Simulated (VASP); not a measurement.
A run of VASP 6.6.1 is set up as follows.

INCAR

```
  PREC = Accurate
  ENCUT = 520
  EDIFF = 1E-7
  ISMEAR = -1
  SIGMA = 0.05
  LREAL = F
  LASPH = T
  NELM = 80
  ALGO = Normal
  ISIF = 2
  LWAVE = F
  LCHARG = F
  GGA = PE
  NBANDS = 20
```

KPOINTS

```
regular mesh
0
Gamma
  9 9 9
```

POSCAR

```
ZrCl2
1.0
    1.6910000000      0.9762993052      6.4600000000
   -1.6910000000      0.9762993052      6.4600000000
    0.0000000000     -1.9525986104      6.4600000000
Zr Cl
1 2
Direct
    0.0000000000      0.0000000000      0.0000000000
    0.7540000000      0.7540000000      0.7540000000
    0.5790000000      0.5790000000      0.5790000000
```

Potentials or basis: VASP PAW PBE potentials, release 64 (Zr_sv, Cl).

Run with:

```console
$ cat potpaw_PBE.64/Zr_sv/POTCAR potpaw_PBE.64/Cl/POTCAR > POTCAR
$ mpirun -np 1 vasp_std > vasp.out
```

Q: Estimate the largest force.

A: 0.174 eV/Å.

Q: What does it give for the band gap on the k mesh?

A: 0.88 eV, indirect (least direct gap 1.48 eV).

Forces in eV/Å, atoms in the order of the input:
```
Zr   0.000  0.000 -0.056
Cl   0.000  0.000  0.174
Cl   0.000  0.000 -0.118
```

Caveat: an odd mesh through Γ misses points on the zone boundary, where band edges often lie.

Timing: the PBE single point behind this (3 atoms in its input) took 8.8 min of wall time on one MPI rank of AMD EPYC 7R13 (Zen 3). The host was shared with other jobs.
